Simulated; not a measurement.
**Debugging a calculation of Co3Sn2**

The input below was meant for crystalline Co3Sn2, with PBEsol, plane waves and PAW.

```yaml
crystal:
  lattice:
    - [4.2229921449, 0.0, 0.0]
    - [-2.1114960725, 3.6572184775, 0.0]
    - [0.0, 0.0, 5.066854]
  atoms:
    - { symbol: Co, position: [0.0, 0.0, 0.746357], spin: 1.25 }
    - { symbol: Co, position: [0.0, 0.0, 0.253643], spin: 1.25 }
    - { symbol: Co, position: [0.6666666667, 0.3333333333, 0.0], spin: 0.55 }
    - { symbol: Sn, position: [0.6666666667, 0.3333333333, 0.5] }
    - { symbol: Sn, position: [0.3333333333, 0.6666666667, 0.0] }
basis:
  ecutwfc: 420
kpoints:
  mp_grid: { grid: [12, 12, 8] }
hamiltonian:
  xc: hse
scf:
  occupations: { method: gaussian, width: 0.1 }
output:
  forces: true
  stress: true
  eigenvalues: true
  populations: true
magnetization:
  spin_polarized: true
```

Command:

```bash
dft run input.yaml --threads 1 --pin off --max-ram 2560MiB --backend cpu --events-out ev --progress --plain --runs-dir out
```

The program printed:

```text
Error: YAML parse error: error: line 17 column 7: hamiltonian.xc: unknown variant `hse`, expected one of `lda`, `lda-pw`, `pw92`, `pbe`, `pbesol`, `rpbe`, `revpbe`, `blyp`, `pbe0`, `revpbe0`, `b3lyp`, `b3lyp5`, `hse06`, `wpbeh`, `hiss`, `lc_wpbe`, `cam_b3lyp`, `hf`, `r2scan`, `r2scanh`, `r2scan0`, `r2scan50`
  --> <input>:17:7
   |
15 |   mp_grid: { grid: [12, 12, 8] }
16 | hamiltonian:
17 |   xc: hse
   |       ^ hamiltonian.xc: unknown variant `hse`, expected one of `lda`, `lda-pw`, `pw92`, `pbe`, `pbesol`, `rpbe`, `revpbe`, `blyp`, `pbe0`, `revpbe0`, `b3lyp`, `b3lyp5`, `hse06`, `wpbeh`, `hiss`, `lc_wpbe`, `cam_b3lyp`, `hf`, `r2scan`, `r2scanh`, `r2scan0`, `r2scan50`
18 | scf:
19 |   occupations: { method: gaussian, width: 0.1 }
   |
```

Problem. Name the fault and the cure.

Solution. The fault is a functional's name that the program doesn't know. The name isn't in the program's list. The cure is a listed name.

The change to the input (which also takes the starting moments of the reference run):

```diff
 crystal:
   atoms:
-    - { symbol: Co, position: [0.0, 0.0, 0.746357], spin: 1.25 }
-    - { symbol: Co, position: [0.0, 0.0, 0.253643], spin: 1.25 }
-    - { symbol: Co, position: [0.6666666667, 0.3333333333, 0.0], spin: 0.55 }
+    - { symbol: Co, position: [0.0, 0.0, 0.746357], spin: 1.28 }
+    - { symbol: Co, position: [0.0, 0.0, 0.253643], spin: 1.28 }
+    - { symbol: Co, position: [0.66666667, 0.33333333, 0.0], spin: 0.61 }
 hamiltonian:
-  xc: hse
+  xc: pbesol
```

The mended run converges, with a pressure of -5.88 GPa, a largest force of 0.002 eV/Å, no gap, site moments (μB) Co +1.14 (×2), Co +0.50.

The mended run took 2.3 min on 1 thread of Intel(R) Xeon(R) Platinum 8259CL CPU @ 2.50GHz (Skylake/Cascade Lake), with other jobs on the host, peak memory 0.78 GiB.